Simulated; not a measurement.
## MnIr: the effect of functional

Crystal: MnIr.

```xyz
2
Lattice="2.7618 0.0000 0.0000 0.0000 2.7618 0.0000 0.0000 0.0000 3.6909" Properties=species:S:1:pos:R:3 pbc="T T T"
Ir    0.0000    0.0000    0.0000
Mn    1.3809    1.3809    1.8455
```

The cell isn't the ideal one: volume scaled by 1.04.

Alike in all runs:

```yaml
Program: an electronic-structure code
Task: single point
Potentials_or_basis: built-in PAW
k_mesh: 10 × 10 × 7
Occupations: fermi-dirac, width 0.05 eV
Spin: collinear spin, ferromagnetic start
Starting_moments: "[0.6, 4.0] μB"
```

```tsv
functional	cutoff	pressure (GPa)	moment (μB)
LDA	420 eV (not typed: the program's choice for these potentials)	-33.7	1.59
PBEsol	420 eV (not typed: the program's choice for these potentials)	-16.3	2.79
r2SCAN	500 eV (not typed: the program's choice for these potentials)	?	?
```

Q: What does the run with functional r2SCAN give?

A: Pressure -3.6 GPa; moment 3.29 μB.

Caveats: the PAW data sets come from PBE, with cores solved anew for the run's functional, which leaves a small shift of forces and pressure; the starting moments weren't kept; the magnetic or orbital state may not be the lowest (some runs).

Runs at the PBE level aren't shown here.

Wall-clock times with 2 atoms in the input: LDA single point, 7.1 s; r2SCAN single point, 20 s; PBEsol single point, 27 s. They ran on 2 threads of AMD EPYC (Zen 3). This isn't a like-for-like benchmark. The hosts were shared, and the program was a development build.
